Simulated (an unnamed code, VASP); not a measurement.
# Two plane-wave programs on AlAs

```
As Al
1.0
     0.00000    2.59439    2.59439
     2.59439    0.00000    2.59439
     2.59439    2.59439    0.00000
As Al
1 1
Cartesian
  0.0000 0.0000 0.0000
  2.5944 2.5944 2.5944
```

Change from the starting cell: volume scaled by 0.94.

Alike in both runs: task single point; functional PBE; k mesh 9 × 9 × 9; occupations fermi-dirac, width 0.05 eV; no spin polarisation.

|  | VASP | unnamed code |
| --- | --- | --- |
| version | VASP 6.6.1 | unnamed code |
| potentials or method | VASP PAW PBE potentials, release 64 (As, Al) | unnamed-code PAW |
| plane-wave cutoff (eV) | 520 | 420 |
| valence electrons in the cell | 8 | 18 |

VASP gave:

```
gap on the k mesh at the Fermi level (eV) : none
pressure (GPa)                            : 6.2
```

**Question.** Which values does the unnamed code return?

**Answer.** gap on the k mesh at the Fermi level (eV): none; pressure (GPa): 6.0.

A gap of «none» marks a metal or a gap that the smearing closes. The two sets of potentials don't hold the same shells in valence.

How long it took:

|  | VASP | unnamed code |
| --- | --- | --- |
| wall time | not given | 0.72 s |
| run on | 1 core | 2 threads |
| processor | Intel Xeon Platinum 8259CL (Skylake/Cascade Lake) | Arm Neoverse V1 |
| launch command | `mpirun -np 1 vasp_std > vasp.out` | `dft run input.yaml --threads 2 --pin off --max-ram 5120MiB --backend cpu --events-out ev --progress --plain --runs-dir out` |

Each time is that of a single run on a host shared with other jobs, which can slow it. A run may also have computed things that aren't shown. The unnamed code was a development build.
